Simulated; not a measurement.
**Notes on ZrRh**

```
CELL_PARAMETERS angstrom
3.34118 0.00000 0.00000
0.00000 3.34118 0.00000
0.00000 0.00000 3.34118
ATOMIC_POSITIONS crystal
Zr 0.50000 0.50000 0.50000
Rh 0.00000 0.00000 0.00000
```

Single point with PBE, no spin polarisation. Cutoff 420 eV, PAW datasets, 10×10×10 Γ-centred k mesh, fermi-dirac filling (width 0.1 eV).

Question: What happens at the Fermi level?

Answer: It is a metal, with about 2.1 states/eV a cell as the mean within 0.25 eV of the Fermi level, mostly Zr d (47 %) and Rh d (39 %).

Question: Which element gives electrons and which takes them?

Answer: Bader charges in e: Zr +1.45, Rh -1.45. In the mean Zr gives up most and Rh takes most.

Question: What is the formation energy?

Answer: -0.74 eV an atom against the elements' usual phases (free molecules for gases, crystals otherwise, with no correction for O₂ or N₂), so it is bound against them; other compounds may still compete. Relaxing would lower it.

Question: Describe some of the short contacts.

Answer: Zr–Rh at 2.89 Å: least valence density 0.25 e/Å³ and ELF 0.20 there. Zr–Zr at 3.34 Å: least valence density 0.14 e/Å³ and ELF 0.20 there. Rh–Rh at 3.34 Å: least valence density 0.19 e/Å³ and ELF 0.33 there. Both are smooth PAW fields, read partly inside the augmentation spheres.

Question: Are the atoms at rest?

Answer: The forces vanish by the symmetry of the sites.

Question: What does the stress say?

Answer: The pressure is -6.3 GPa (compression positive), so with the atoms held at these fractions the cell would first shrink.

Origin: a database entry at a rescaled volume.

Timing: the run behind this (2 atoms in its input) took 9.3 s (wall time) on one thread (processor not recorded). The program was a development build.
